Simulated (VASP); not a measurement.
# CaF2 (Fluorite) (Fm-3m) in VASP: vibrations by perturbation theory with LDA

Aim: the vibrations by perturbation theory of CaF2 (Fluorite) with LDA.

All numbers are computed with VASP 6.6.1; they aren't measurements. Logs are shortened: lines on timing, memory, paths and dates and some standing lists are left out, and cuts for length are marked.

### 1 The cell of the first run

Symmetry: Fm-3m, No. 225, cubic system. The conventional cell has a = 5.413 Å, b = 5.413 Å, c = 5.413 Å, α = 90.00°, β = 90.00°, γ = 90.00°. Ca (site symmetry m-3m) has 8 F at 2.34 Å within 3.1 Å. F (site symmetry -43m) has 4 Ca at 2.34 Å and 6 F at 2.71 Å within 3.1 Å.

### 2 Vibrations by perturbation theory, LDA (phonons at volume x 1.050)

File INCAR:

```
SYSTEM = CaF2
PREC = Accurate ; ENCUT = 520
EDIFF = 1E-8 ; ISMEAR = 0
SIGMA = 0.01 ; LREAL = .False.
LASPH = .True. ; NELM = 60
ALGO = Normal ; ISIF = 2
LWAVE = .False. ; LCHARG = .False.
IBRION = 8 ; NSW = 1
LEPSILON = .True.
```

File KPOINTS:

```
regular mesh
0
Gamma
  8 8 8
  0 0 0
```

File POSCAR:

```
CaF2
1.0
    0.0000000000      2.7066525611      2.7066525611
    2.7066525611      0.0000000000      2.7066525611
    2.7066525611      2.7066525611      0.0000000000
Ca F
1 2
Direct
    0.0000000000      0.0000000000      0.0000000000
    0.2500000000      0.2500000000      0.2500000000
    0.7500000000      0.7500000000      0.7500000000
```

Potentials or basis: VASP PAW LDA potentials, release 64 (Ca_sv, F).

Run with:

```
$ cat potpaw_LDA.64/Ca_sv/POTCAR potpaw_LDA.64/F/POTCAR > POTCAR
$ mpirun -np 1 vasp_std > vasp.out
```

OUTCAR:

```text
SYSTEM = CaF2
   PREC = Accurate
   ENCUT = 520
   EDIFF = 1E-8
   ISMEAR = 0
   LREAL = .False.
   LASPH = .True.
   NELM = 60
   ISIF = 2
   IBRION = 8
   NSW = 1
   LEPSILON = .True.

 ion  position               nearest neighbor table
   1  0.000  0.000  0.000-   3 2.34   3 2.34   2 2.34   2 2.34   3 2.34   2 2.34   3 2.34   2 2.34

   2  0.250  0.250  0.250-   1 2.34   1 2.34   1 2.34   1 2.34
   3  0.750  0.750  0.750-   1 2.34   1 2.34   1 2.34   1 2.34

  LATTYP: Found a face centered cubic cell.
 ALAT       =     5.4133051222

  Lattice vectors:

 A1 = (   0.0000000000,   2.7066525611,   2.7066525611)
 A2 = (   2.7066525611,   0.0000000000,   2.7066525611)
 A3 = (   2.7066525611,   2.7066525611,   0.0000000000)

Analysis of symmetry for initial positions (statically):
=====================================================================
 Subroutine PRICEL returns:
 Original cell was already a primitive cell.

 Routine SETGRP: Setting up the symmetry group for a
 face centered cubic supercell.

 Subroutine GETGRP returns: Found 48 space group operations
 (whereof 48 operations were pure point group operations)
 out of a pool of 48 trial point group operations.

The static configuration has the point symmetry O_h .

Analysis of symmetry for dynamics (positions and initial velocities):
=====================================================================
 Subroutine PRICEL returns:
 Original cell was already a primitive cell.

 Routine SETGRP: Setting up the symmetry group for a
 face centered cubic supercell.

 Subroutine GETGRP returns: Found 48 space group operations
 (whereof 48 operations were pure point group operations)
 out of a pool of 48 trial point group operations.

The dynamic configuration has the point symmetry O_h .

 Subroutine INISYM returns: Found 48 space group operations
 (whereof 48 operations are pure point group operations),
 and found     1 'primitive' translations
[... 704 lines left out ...]
  x     0.00000     0.00000     0.00000     0.00000     0.00000     0.00000
  y     0.00000     0.00000     0.00000     0.00000     0.00000     0.00000
  z     0.00000     0.00000     0.00000     0.00000     0.00000     0.00000

 PIEZOELECTRIC TENSOR (including local field effects)  for field in x, y, z        (C/m^2)
          XX          YY          ZZ          XY          YZ          ZX
  --------------------------------------------------------------------------------
  x     0.00000     0.00000     0.00000     0.00000     0.00000     0.00000
  y     0.00000     0.00000     0.00000     0.00000     0.00000     0.00000
  z     0.00000     0.00000     0.00000     0.00000     0.00000     0.00000

 BORN EFFECTIVE CHARGES (including local field effects) (in |e|, cummulative output)
 ---------------------------------------------------------------------------------
 ion    1
    1     2.36686     0.00000     0.00000
    2     0.00000     2.36686     0.00000
    3     0.00000     0.00000     2.36686
 ion    2
    1    -1.18343     0.00000     0.00000
    2     0.00000    -1.18343     0.00000
    3     0.00000     0.00000    -1.18343
 ion    3
    1    -1.18343     0.00000     0.00000
    2     0.00000    -1.18343     0.00000
    3     0.00000     0.00000    -1.18343

 INTERNAL STRAIN TENSOR FOR ION    3 for displacements in x,y,z  (eV/Angst):
          X           Y           Z          XY          YZ          ZX
  --------------------------------------------------------------------------------
  x     0.00000     0.00000     0.00000     0.00000     2.49958     0.00000
  y     0.00000     0.00000     0.00000     0.00000     0.00000     2.49958
  z     0.00000     0.00000     0.00000     2.49958     0.00000     0.00000

 SECOND DERIVATIVES (NOT SYMMETRIZED)
 ------------------------------------
               1X          1Y          1Z          2X          2Y          2Z          3X          3Y          3Z
  1X    -4.547160    0.000000    0.000000    2.273580    0.000000    0.000000    2.273580    0.000000    0.000000
  1Y     0.000000   -4.547160    0.000000    0.000000    2.273580    0.000000    0.000000    2.273580    0.000000
  1Z     0.000000    0.000000   -4.547160    0.000000    0.000000    2.273580    0.000000    0.000000    2.273580
  2X     2.222972    0.000000    0.000000   -4.529633    0.000000    0.000000    2.306661    0.000000    0.000000
  2Y     0.000000    2.222972    0.000000    0.000000   -4.529633    0.000000    0.000000    2.306661    0.000000
  2Z     0.000000    0.000000    2.222972    0.000000    0.000000   -4.529633    0.000000    0.000000    2.306661
  3X     2.222972    0.000000    0.000000    2.306661    0.000000    0.000000   -4.529633    0.000000    0.000000
  3Y     0.000000    2.222972    0.000000    0.000000    2.306661    0.000000    0.000000   -4.529633    0.000000
  3Z     0.000000    0.000000    2.222972    0.000000    0.000000    2.306661    0.000000    0.000000   -4.529633

 Eigenvectors and eigenvalues of the dynamical matrix
 ----------------------------------------------------

   1 f  =    9.377934 THz    58.923294 2PiTHz  312.814192 cm-1    38.783999 meV
             X         Y         Z           dx          dy          dz
      0.000000  0.000000  0.000000     0.000000    0.000000    0.000000
      1.353326  1.353326  1.353326    -0.195310    0.673056   -0.094075
      4.059979  4.059979  4.059979     0.195310   -0.673056    0.094075
[... 43 lines left out ...]
   9 f/i=    0.042231 THz     0.265345 2PiTHz    1.408674 cm-1     0.174653 meV
             X         Y         Z           dx          dy          dz
      0.000000  0.000000  0.000000     0.047580   -0.678678   -0.211756
      1.353326  1.353326  1.353326     0.033129   -0.472556   -0.147443
      4.059979  4.059979  4.059979     0.033129   -0.472556   -0.147443

--------------------------------------------------------------------------------------------------------

 MACROSCOPIC STATIC DIELECTRIC TENSOR IONIC CONTRIBUTION
 ------------------------------------------------------
           5.663093     0.000000     0.000000
           0.000000     5.663093    -0.000000
           0.000000    -0.000000     5.663093
 ------------------------------------------------------

 ELASTIC MODULI CONTR FROM IONIC RELAXATION (kBar)
 Direction    XX          YY          ZZ          XY          YZ          ZX
 --------------------------------------------------------------------------------
 XX           0.0000      0.0000      0.0000      0.0000      0.0000      0.0000
 YY           0.0000      0.0000      0.0000      0.0000      0.0000      0.0000
 ZZ           0.0000      0.0000      0.0000      0.0000      0.0000      0.0000
 XY           0.0000      0.0000      0.0000    -73.8456      0.0000      0.0000
 YZ           0.0000      0.0000      0.0000      0.0000    -73.8456      0.0000
 ZX           0.0000      0.0000      0.0000      0.0000      0.0000    -73.8456
 --------------------------------------------------------------------------------

 PIEZOELECTRIC TENSOR IONIC CONTR  for field in x, y, z        (C/m^2)
          XX          YY          ZZ          XY          YZ          ZX
  --------------------------------------------------------------------------------
  x     0.00000     0.00000     0.00000     0.00000     0.00000     0.00000
  y     0.00000     0.00000     0.00000    -0.00000    -0.00000    -0.00000
  z     0.00000     0.00000     0.00000     0.00000    -0.00000    -0.00000
```

Wall time 8.2 min (1 thread of AMD EPYC 7R13 (Zen 3), shared host); peak memory 0.24 GiB.

What came out:

```yaml
Electronic_dielectric_tensor_diagonal: 2.33
Born_charges_mean_of_the_diagonal: Ca +2.37; F -1.18 e
Highest_phonon_frequency_at_Γ_LO-TO_splitting_left_out: 313 cm⁻¹
```

Phonon frequencies in cm⁻¹ (negative: imaginary):
```csv
q point,frequencies
"(0.000, 0.000, 0.000)",-1 -1 -1 250 250 250 313 313 313
```

Electronic dielectric tensor:
```
2.33 0.00 0.00
0.00 2.33 0.00
0.00 0.00 2.33
```

Born effective charge tensors (e):
atom 1, Ca
```
2.37 0.00 0.00
0.00 2.37 0.00
0.00 0.00 2.37
```
atom 2, F
```
-1.18  0.00  0.00
 0.00 -1.18  0.00
 0.00  0.00 -1.18
```
atom 3, F
```
-1.18  0.00  0.00
 0.00 -1.18  0.00
 0.00  0.00 -1.18
```

Caveat: the cell differs from its parent crystal (phonons at volume x 1.050); the cell wasn't relaxed at this level first, which shifts response properties.
